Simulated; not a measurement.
TiTeSe: the effect of Hubbard term

The system is TiTeSe.

```xyz
3
Lattice="3.6851 0.0000 0.0000 -1.8426 3.1914 0.0000 0.0000 0.0000 6.6348" Properties=species:S:1:pos:R:3 pbc="T T T"
Te    1.8426    1.0638    1.6698
Se    0.0000    2.1276    5.1062
Ti    0.0000    0.0000    6.4935
```

The cell comes from a database or a generator and needn't be the stable form of this composition.

Alike in all runs:

```yaml
Program: an electronic-structure code
Task: band structure
Functional: PBEsol
Potentials_or_basis: built-in PAW
Cutoff: "420 eV (not typed: the program's choice for these potentials)"
k_mesh: 8 × 8 × 4
Occupations: fermi-dirac, width 0.05 eV
Spin: no spin polarisation
Path: "[[\"G\", \"M\", \"K\", \"G\", \"A\", \"L\", \"H\", \"A\"], [\"L\", \"M\"], [\"K\", \"H\"]]"
Points_for_each_segment_of_the_path: 14
Hubbard_projectors: ortho-atomic (the default)
Double_counting: fll (the default)
```

| Hubbard term | pressure (GPa) | largest force (eV/Å) |
| --- | --- | --- |
| none | -2.7 | 0.10 |
| Ti d U = 1 eV | -2.0 | 0.04 |
| Ti d U = 2 eV | -1.3 | 0.06 |
| Ti d U = 3 eV | -0.5 | 0.17 |
| Ti d U = 4 eV | ? | ? |
| Ti d U = 5 eV | 1.8 | 0.45 |
| Ti d U = 6 eV | 3.1 | 0.61 |
| Ti d U = 8 eV | 5.3 | 0.90 |

**Question.** What does the run with Hubbard term Ti d U = 4 eV give?

**Answer.** Pressure 0.5 GPa; largest force 0.29 eV/Å.

Worked out: A parabola through the other rows of the pressure, of slope 1.02 GPa per eV there, gives 0.7 GPa, against the run's 0.5. A parabola through the other rows of the largest force, of slope 0.111 eV/Å per eV there, gives 0.29 eV/Å, against the run's 0.29.

Caveats: this functional lacks dispersion, which binds the layers, so the pressure and a relaxed spacing across them are unreliable; the PAW data sets come from PBE, with cores solved anew for the run's functional, which leaves a small shift of forces and pressure; U without spin polarisation on a metal has little footing (some runs).

Wall-clock times with 3 atoms in the input: PBEsol+U band structure (7 runs), 15 to 20 s each; PBEsol band structure, 17 s. They ran on 2 threads of Arm Neoverse V1. Launch command: `dft run input.yaml --threads 2 --pin off --max-ram 5632MiB --backend cpu --events-out ev --progress --plain --runs-dir out`. This isn't a like-for-like benchmark. The hosts were shared with other jobs. The program was a development build.
